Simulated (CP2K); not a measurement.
# Fe (Fmmm) in CP2K: equation of state, part 2 of 2

CP2K 2026.2. The steps go on from the part before.

## 6. Single point, PBEsol, collinear spin, ferromagnetic start, 11.89 Å³/atom (volume scaled by 1.04)

File fe_eos.inp:

```
&GLOBAL
  PROJECT fe_eos
  RUN_TYPE ENERGY_FORCE
  PRINT_LEVEL LOW
&END GLOBAL
&FORCE_EVAL
  METHOD QS
  STRESS_TENSOR ANALYTICAL
  &DFT
    BASIS_SET_FILE_NAME BASIS_MOLOPT_UZH
    POTENTIAL_FILE_NAME POTENTIAL_UZH
    UKS T
    MULTIPLICITY 5
    WFN_RESTART_FILE_NAME previous-RESTART.kp
    &MGRID
      CUTOFF 500
      REL_CUTOFF 60
      NGRIDS 5
    &END MGRID
    &QS
      METHOD GPW
      EPS_DEFAULT 1.0E-10
    &END QS
    &KPOINTS
      SCHEME MONKHORST-PACK 13 13 13
      GAMMA_CENTERED T
      SYMMETRY T
      SYMMETRY_BACKEND SPGLIB
    &END KPOINTS
    &SCF
      SCF_GUESS RESTART
      EPS_SCF 1.0E-6
      MAX_SCF 150
      ADDED_MOS 11 15
      CHOLESKY OFF
      EPS_EIGVAL 1.0E-7
      &DIAGONALIZATION ON
        ALGORITHM STANDARD
      &END DIAGONALIZATION
      &MIXING ON
        METHOD PULAY_MIXING
        ALPHA 0.4
        BETA 1.5
        NBUFFER 6
      &END MIXING
      &SMEAR ON
        METHOD FERMI_DIRAC
        ELECTRONIC_TEMPERATURE [K] 580.226
      &END SMEAR
    &END SCF
    &XC
      &XC_FUNCTIONAL
        &PBE
          PARAMETRIZATION PBESOL
        &END PBE
      &END XC_FUNCTIONAL
    &END XC
    &PRINT
      &KPOINTS ON
      &END KPOINTS
      &MULLIKEN ON
      &END MULLIKEN
      &MO ON
        ENERGIES T
        OCCUPATION_NUMBERS T
        &EACH
          QS_SCF 0
        &END EACH
        ADD_LAST NUMERIC
      &END MO
    &END PRINT
  &END DFT
  &SUBSYS
    &CELL
      A 2.7989601405 0.0000000000 0.0000000000
      B 1.4162190725 2.0647200404 0.0000000000
      C 1.3827410679 0.1678388804 2.0578870123
      PERIODIC XYZ
    &END CELL
    &COORD
      Fe  0.0000000000 0.0000000000 0.0000000000
    &END COORD
    &KIND Fe
      BASIS_SET TZVP-MOLOPT-PBE-GTH-q16
      POTENTIAL GTH-PBE-q16
      MAGNETIZATION 3.0
    &END KIND
    &PRINT
      &ATOMIC_COORDINATES ON
      &END ATOMIC_COORDINATES
      &CELL ON
      &END CELL
    &END PRINT
  &END SUBSYS
  &PRINT
    &FORCES ON
    &END FORCES
    &STRESS_TENSOR ON
    &END STRESS_TENSOR
  &END PRINT
&END FORCE_EVAL
```

Potentials or basis: POTENTIAL_UZH Fe GTH-PBE-q16; TZVP-MOLOPT-PBE-GTH basis.

Launch:

```bash
> OMP_NUM_THREADS=1 cp2k.psmp -i fe_eos.inp -o fe_eos.out
```

fe_eos.out:

```text

 CP2K| version string:                                       CP2K version 2026.2
 CP2K| Input file name                                                fe_eos.inp

 GLOBAL| Force Environment number                                              1
 GLOBAL| Basis set file name                                    BASIS_MOLOPT_UZH
 GLOBAL| Potential file name                                       POTENTIAL_UZH
 GLOBAL| MM Potential file name                                     MM_POTENTIAL
 GLOBAL| Coordinate file name                                      __STD_INPUT__
 GLOBAL| Method name                                                        CP2K
 GLOBAL| Project name                                                     fe_eos
 GLOBAL| Run type                                                   ENERGY_FORCE
 GLOBAL| FFT library                                                       FFTW3
 GLOBAL| Diagonalization library                                       ScaLAPACK
 GLOBAL| Cholesky decomposition library                                ScaLAPACK
 GLOBAL| DGEMM library                                                      BLAS
 GLOBAL| Direct generalized diagonalization requested                          F
 GLOBAL| Matrix multiplication library                                 ScaLAPACK
 GLOBAL| Global print level                                                  LOW
 GLOBAL| Total number of message passing processes                             1
 GLOBAL| Number of threads for this process                                    1
 GLOBAL| CPU model name                                                  UNKNOWN

 CELL| Volume [angstrom^3]:                                            11.892671
 CELL| Vector a [angstrom]:       2.799     0.000     0.000   |a| =     2.798960
 CELL| Vector b [angstrom]:       1.416     2.065     0.000   |b| =     2.503746
 CELL| Vector c [angstrom]:       1.383     0.168     2.058   |c| =     2.484963
 CELL| Angle (b,c), alpha [degree]:                                    68.256930
 CELL| Angle (a,c), beta  [degree]:                                    56.189817
 CELL| Angle (a,b), gamma [degree]:                                    55.553253
 CELL| Numerically orthorhombic:                                              NO
 CELL| Periodicity                                                           XYZ

 CELL_REF| Volume [angstrom^3]:                                        11.892671
 CELL_REF| Vector a [angstrom     2.799     0.000     0.000   |a| =     2.798960
 CELL_REF| Vector b [angstrom     1.416     2.065     0.000   |b| =     2.503746
 CELL_REF| Vector c [angstrom     1.383     0.168     2.058   |c| =     2.484963
 CELL_REF| Angle (b,c), alpha [degree]:                                68.256930
 CELL_REF| Angle (a,c), beta  [degree]:                                56.189817
[... 175 lines left out ...]
  Total charge density on r-space grids:        0.0000000116
  Total charge density g-space grids:           0.0000000116

  Overlap energy of the core charge distribution:               0.00000000000000
  Self energy of the core charge distribution:               -200.62678238848400
  Core Hamiltonian energy:                                     55.97448006368495
  Hartree energy:                                              34.31611795775793
  Exchange-correlation energy:                                -13.09060960701517
  Electronic entropic energy:                                  -0.00036973522739
  Fermi energy:                                                 0.46714902257080

  Total energy:                                              -123.42716370869994
  Total energy (extrapolated to T->0):                       -123.42697884108624

 MO| ALPHA EIGENVALUES AND OCCUPATION NUMBERS FOR K POINT 1
 MO|
 MO|  Index      Eigenvalue [a.u.]        Eigenvalue [eV]             Occupation
 MO|      1              -2.766977             -75.293281               1.000000
 MO|      2              -1.528207             -41.584627               1.000000
 MO|      3              -1.519639             -41.351477               1.000000
 MO|      4              -1.515261             -41.232337               1.000000
 MO|      5               0.289452               7.876384               1.000000
 MO|      6               0.350211               9.529736               1.000000
[... 364 lines left out ...]
 MO|     20               2.586572              70.384198               0.000000
 MO|     21               2.658086              72.330208               0.000000
 MO| Sum:                                                               6.000000
 MO| E(Fermi):            0.467149 a.u.         12.711771 eV

 [... the levels of further k-points ...]

  Integrated spin density:                                          2.4665804023
  Integrated absolute spin density:                                 2.5856864645

 !-----------------------------------------------------------------------------!
                     Mulliken Population Analysis

 #  Atom  Element  Kind  Atomic population (alpha,beta) Net charge  Spin moment
       1     Fe       1         9.233290     6.766710     0.000000     2.466580
 # Total charge and spin        9.233290     6.766710     0.000000     2.466580

 !-----------------------------------------------------------------------------!

 ENERGY| Total FORCE_EVAL ( QS ) energy [hartree]           -123.427581803646888

 FORCES| Atomic forces [hartree/bohr]
 FORCES|   Atom     x               y               z               |f|
 FORCES|      1  2.46053305E-14 -1.49615701E-14 -4.70857417E-14   5.51936404E-14
 FORCES| Sum     2.46053305E-14 -1.49615701E-14 -4.70857417E-14
 FORCES| Total atomic force                                       5.51936404E-14

 STRESS| Analytical stress tensor [bar]
 STRESS|                        x                   y                   z
 STRESS|      x       -8.85456467726E+04  -3.60642878451E+03   3.64389316760E+03
 STRESS|      y       -3.60642878451E+03  -1.17771660517E+05  -2.71512645404E+04
 STRESS|      z        3.64389316760E+03  -2.71512645404E+04  -1.13333805409E+05
 STRESS| 1/3 Trace                                            -1.06550370900E+05
 STRESS| Determinant                                          -1.11283744021E+15

 STRESS| Eigenvectors and eigenvalues of the analytical stress tensor [bar]
 STRESS|                        1                   2                   3
 STRESS| Eigenvalues  -1.42795136591E+05  -9.35528665651E+04  -8.33031095423E+04
 STRESS|      x           0.003394198718     -0.715130969334      0.698982243061
 STRESS|      y           0.735553144678     -0.471751507377     -0.486222260537
 STRESS|      z           0.677458523284      0.515788921931      0.524415614989
```

What came out:

```
Free energy     : -3358.6353 eV
Pressure        : -10.7 GPa
Net moment      : 2.47 μB per cell
Absolute moment : 2.59 μB per cell
Site moments    : Fe +2.47 μB
```

Caveat: the potentials were made for another functional, which shifts forces and pressure; the basis of atomic orbitals isn't converged, which shifts pressures, moduli and gaps.

## 7. Single point, PBEsol, collinear spin, ferromagnetic start, 10.75 Å³/atom (volume scaled by 0.94)

Changes to fe_eos.inp since step 6:

```diff
@@ -74,5 +74,5 @@
     &CELL
-      A 2.7989601405 0.0000000000 0.0000000000
-      B 1.4162190725 2.0647200404 0.0000000000
-      C 1.3827410679 0.1678388804 2.0578870123
+      A 2.7062103575 0.0000000000 0.0000000000
+      B 1.3692894969 1.9963009398 0.0000000000
+      C 1.3369208606 0.1622771650 1.9896943393
       PERIODIC XYZ
```

Launch:

```bash
> OMP_NUM_THREADS=1 cp2k.psmp -i fe_eos.inp -o fe_eos.out
```

Results (log left out):

- Free energy: -3358.6663 eV
- Pressure: 5.0 GPa
- Net moment: 2.16 μB per cell
- Absolute moment: 2.26 μB per cell
- Site moments: Fe +2.16 μB

Caveat: the potentials were made for another functional, which shifts forces and pressure; the basis of atomic orbitals isn't converged, which shifts pressures, moduli and gaps.

## 8. Equation of state, PBEsol, collinear spin, ferromagnetic start

Potentials or basis: POTENTIAL_UZH Fe GTH-PBE-q16; TZVP-MOLOPT-PBE-GTH basis.

This step only gathers the single runs of the series.

What came out:

```
Equilibrium volume                        : 11.01 Å³/atom (rough: see the caveat)
Bulk modulus at fixed shape and positions : 198 GPa (rough)
```

Energy against volume, from the lowest point:
```tsv
volume (Å³/atom)	energy (meV/atom)
10.749	3.91
10.978	0.00
11.207	1.89
11.435	8.86
11.664	20.38
11.893	34.86
```

Caveat: the fit is doubtful: noisy points or a state that changes with volume; the cell was scaled at fixed shape and fractional positions, which overstates the stiffness of a crystal with free parameters, most of all of layers and chains; the potentials were made for another functional, which shifts forces and pressure; the basis of atomic orbitals isn't converged, which shifts pressures, moduli and gaps.
